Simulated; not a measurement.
# Co9S8: one candidate structure

Where does Co9S8 go from the start given, structure listed in a database for this formula (Fm-3m, No. 225)?

Computed with an electronic-structure code (DFT PBE, scalar-relativistic, plane waves, PAW, unless a step's input says otherwise).

## 1. The system as given

It takes space group Fm-3m (No. 225, cubic). The conventional cell has a = 9.717 Å, b = 9.717 Å, c = 9.717 Å, α = 90.00°, β = 90.00°, γ = 90.00°. Around Co (site symmetry 3m) lie 4 S at 2.08 to 2.18 Å. Co (site symmetry m-3m) is surrounded by 6 S at 2.32 Å. S (site symmetry 4mm) has 5 Co at 2.18 to 2.32 Å as nearest neighbours. S (site symmetry -43m) has 4 Co at 2.08 Å as nearest neighbours.

Structure file:

```cif
data_structure
_symmetry_space_group_name_H-M 'P 1'
_symmetry_Int_Tables_number 1
_cell_length_a 6.8708
_cell_length_b 6.8708
_cell_length_c 6.8708
_cell_angle_alpha 60.000
_cell_angle_beta 60.000
_cell_angle_gamma 60.000
_cell_volume 229.36
loop_
_atom_site_label
_atom_site_type_symbol
_atom_site_fract_x
_atom_site_fract_y
_atom_site_fract_z
_atom_site_occupancy
Co1 Co 0.62076 0.12641 0.12641 1
Co2 Co 0.12641 0.12641 0.12641 1
Co3 Co 0.87359 0.87359 0.87359 1
Co4 Co 0.37924 0.87359 0.87359 1
Co5 Co 0.87359 0.37924 0.87359 1
Co6 Co 0.50000 0.50000 0.50000 1
Co7 Co 0.87359 0.87359 0.37924 1
Co8 Co 0.12641 0.12641 0.62076 1
Co9 Co 0.12641 0.62076 0.12641 1
S1 S 0.26121 0.73879 0.26121 1
S2 S 0.73879 0.26121 0.73879 1
S3 S 0.26121 0.26121 0.73879 1
S4 S 0.73879 0.73879 0.26121 1
S5 S 0.73879 0.26121 0.26121 1
S6 S 0.26121 0.73879 0.73879 1
S7 S 0.75000 0.75000 0.75000 1
S8 S 0.25000 0.25000 0.25000 1
```

## 2. A first look at the start

Input file input.yaml:

```yaml
crystal:
  lattice:
    - [0.0, 4.8584138665, 4.8584138665]
    - [4.8584138665, 0.0, 4.8584138665]
    - [4.8584138665, 4.8584138665, 0.0]
  atoms:
    - { symbol: Co, position: [0.62075806, 0.12641398, 0.12641398], spin: 3.0 }
    - { symbol: Co, position: [0.12641398, 0.12641398, 0.12641398], spin: 3.0 }
    - { symbol: Co, position: [0.87358602, 0.87358602, 0.87358602], spin: 3.0 }
    - { symbol: Co, position: [0.37924194, 0.87358602, 0.87358602], spin: 3.0 }
    - { symbol: Co, position: [0.87358602, 0.37924194, 0.87358602], spin: 3.0 }
    - { symbol: Co, position: [0.5, 0.5, 0.5], spin: 3.0 }
    - { symbol: Co, position: [0.87358602, 0.87358602, 0.37924194], spin: 3.0 }
    - { symbol: Co, position: [0.12641398, 0.12641398, 0.62075806], spin: 3.0 }
    - { symbol: Co, position: [0.12641398, 0.62075806, 0.12641398], spin: 3.0 }
    - { symbol: S, position: [0.26121435, 0.73878565, 0.26121435] }
    - { symbol: S, position: [0.73878565, 0.26121435, 0.73878565] }
    - { symbol: S, position: [0.26121435, 0.26121435, 0.73878565] }
    - { symbol: S, position: [0.73878565, 0.73878565, 0.26121435] }
    - { symbol: S, position: [0.73878565, 0.26121435, 0.26121435] }
    - { symbol: S, position: [0.26121435, 0.73878565, 0.73878565] }
    - { symbol: S, position: [0.75, 0.75, 0.75] }
    - { symbol: S, position: [0.25, 0.25, 0.25] }
basis:
  ecutwfc: 420
kpoints:
  mp_grid: { grid: [4, 4, 4] }
hamiltonian:
  xc: pbe
scf:
  occupations: { method: gaussian, width: 0.1 }
  lower_state_search: "off"
output:
  forces: true
  stress: true
  eigenvalues: true
  populations: true
magnetization:
  spin_polarized: true
```

The run is started by

```
> dft run input.yaml --threads 1 --pin off --max-ram 2560MiB --backend cpu --events-out ev --progress --plain --runs-dir out
```

What it wrote (excerpt; [...] marks lines left out):

```text
Warning: RAYON_NUM_THREADS=1 ignored (pool sized by the plan → 1); use --threads N
[...]
Pseudopotentials: kind: paw
Pseudopotential: Co, paw, valence charge 17, recommended cutoff 420 eV (normal), Co.paw
Pseudopotential: S, paw, valence charge 6, recommended cutoff 420 eV (normal), S.paw
Functional definition: PBE
[...]
Crystal: 17 atoms, lattice volume = 229.358 Å³
Basis set: ecut = 420 eV, 4477 PW (Γ), exchange–correlation on 96×96×96 points (8 copies of the dense FFT grid, shifted against one another)
Bands: 137, of which v1, the nominal top of the filled ones, is band 101 counted from 1 (100 counted from 0)
Symmetry: 48 space group operations
Space group: Fm-3m (ITA 225), of the structure as read, at distance tolerance 6.1e-5 Å
Magnetic group: BNS 225.116 (UNI 1618), of the structure as read, at distance tolerance 6.1e-5 Å
k-points: 8 of 64
[...]
Starting moments: Σ|m| = 27 μB on 9 of 17 sites
[...]
SCF iter   1: F=—  HF=-53354.242821 eV  |F-HF|=—  |Δ(HF+E_count)|=         —  Δρ=1.88e-1 (↑1.11e-1 ↓1.88e-1)  dr2=2.81e1  dr2_m=4.56e1  M=9.803 μB ∫|m|=11.755 μB  β_m=0.30  ethr=3.10e-3  ⟨swp⟩=6.0  Hψ=8675  notcnv=0  defer=15
[...]
spin=Collinear: Kerker preconditioning applied to the charge; magnetization (m = ρ↑ − ρ↓) channel mixes plain (no charge-response kernel on spin).
[...]
spin-set hold released at iteration 2 (the charge has settled, or the pull on large starting moments outlasts its swing): the magnetisation degrees of freedom join the quasi-Newton model from the next iteration; the mixer history was flushed
[...]
WARN: the starting moments were not kept: the SCF closed with an absolute magnetisation of 1.3e-5 μB, where they sum to 27 μB in size (9 sites). That is at most 0.1 of that sum. Measured as dr2_m measures the in/out step, that magnetisation stands 1.5e-11 eV from none, at or under the [...]
Magnetization: 0.0000 μB (100.5000 up, 100.5000 down)
Absolute magnetization: 0.0000 μB (∫|ρ↑−ρ↓|, with the PAW one-centre terms)
Spin contamination: 0.0000 ħ² per cell (⟨S²⟩ above its minimum at these occupations)
[...]
Free energy (F): -53360.019514 eV
[...]
E sigma→0 (E₀):  -53360.010247 eV
Entropy (-TS):   -0.018534 eV (-1.090 meV/atom)
Fermi energy:    13.119757 eV
[...]
--- Forces (eV/Å), atoms counted from 1 ---
  atom   1  Co     0.05499361    -0.05499361    -0.05499361
  atom   2  Co     0.05499361     0.05499361     0.05499361
  atom   3  Co    -0.05499361    -0.05499361    -0.05499361
  atom   4  Co    -0.05499361     0.05499361     0.05499361
  atom   5  Co     0.05499361    -0.05499361     0.05499361
  atom   6  Co     0.00000000     0.00000000     0.00000000
  atom   7  Co     0.05499361     0.05499361    -0.05499361
  atom   8  Co    -0.05499361    -0.05499361     0.05499361
[...]
--- Stress (GPa, compression-positive) ---
        3.736132       0.000000       0.000000
       -0.000000       3.736132       0.000000
        0.000000      -0.000000       3.736132
  P = ⅓ Tr σ = 3.7361 GPa (37.361 kbar)
--- Band table (eV; the first three rows and the last of 16) ---
[...]
--- Löwdin populations: 17 sites ---
  site symbol       q [e]    m [muB]
     0     Co     16.5748     0.0000
     1     Co     16.5748     0.0000
     2     Co     16.5748     0.0000
     3     Co     16.5748     0.0000
     4     Co     16.5748     0.0000
     5     Co     16.5173     0.0000
     6     Co     16.5748     0.0000
     7     Co     16.5748     0.0000
     8     Co     16.5748     0.0000
     9      S      6.1424    -0.0000
    10      S      6.1424    -0.0000
    11      S      6.1424    -0.0000
    12      S      6.1424    -0.0000
    13      S      6.1424    -0.0000
    14      S      6.1424    -0.0000
    15      S      6.0800     0.0000
    16      S      6.0800     0.0000
  spilling = 0.014276 (of n_electrons = 201.000000)
```

Run time: 68 s. Hardware: 1 thread of Arm Neoverse V1, shared host; peak memory 0.83 GiB.

Per atom:

```
atom  Löwdin electrons
 Co1             16.57
 Co2             16.57
 Co3             16.57
 Co4             16.57
 Co5             16.57
 Co6             16.52
 Co7             16.57
 Co8             16.57
 Co9             16.57
 S10              6.14
 S11              6.14
 S12              6.14
 S13              6.14
 S14              6.14
 S15              6.14
 S16              6.08
 S17              6.08
```

The Löwdin counts miss 2.87 of the 201 electrons, which the atomic orbitals do not span, so they are no charges.

From the probe: pressure 3.7 GPa, largest force 0.28 eV/Å, gap on this mesh none (metal). By this gap the next run takes a mesh of 8×8×8.

(Continued in part 2 of 2.)
